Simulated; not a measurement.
How far is PAW off for C?

```
C
1.0
     0.00000    1.79388    1.75367
     1.79388    0.00000    1.75367
     1.79388    1.79388    0.00000
C
2
Cartesian
  0.0000 0.0000 0.0000
  0.8969 0.8969 0.8768
```

Atom numbers follow the list: C1, C2.

Structure from Materials Project entry mp-66 (possibly hypothetical), not relaxed further. The listed cell was then made from it by scaling, straining or moving an atom.

All numbers are computed: DFT, r2SCAN, PAW with the program's default frozen-core files, scalar-relativistic; DFT, r2SCAN, all-electron LAPW, scalar-relativistic.

For PAW: a Γ-centred 14×14×14 k mesh, Fermi–Dirac smearing of 0.03 eV, cutoff 500 eV, no spin polarisation; the PAW files were made with PBE, and the program remakes their frozen cores for this functional. LAPW targets a basis error of 0.5 meV/atom. The runs share mesh, smearing and spin set-up. Plane-wave (PAW) pressures include the program's estimate of the Pulay term.

Stress and pressure are positive in compression.

The change that made this cell: z strained by -1.5 % at fixed volume.

PAW results:

```
       quantity    PAW
 pressure (GPa)  -0.15
stress xx (GPa)  -7.46
stress zz (GPa)  14.47
  band gap (eV)  3.752
```

What does full-potential LAPW give for the same quantities?


```tsv
quantity	LAPW
pressure (GPa)	-0.35
stress xx (GPa)	-7.68
stress zz (GPa)	14.30
band gap (eV)	3.748
```

Of two timed runs behind this (inputs of 2 atoms), the shorter took 4.3 s of wall time and the longer 17 s, on one thread (processor not recorded). The program was a development build.
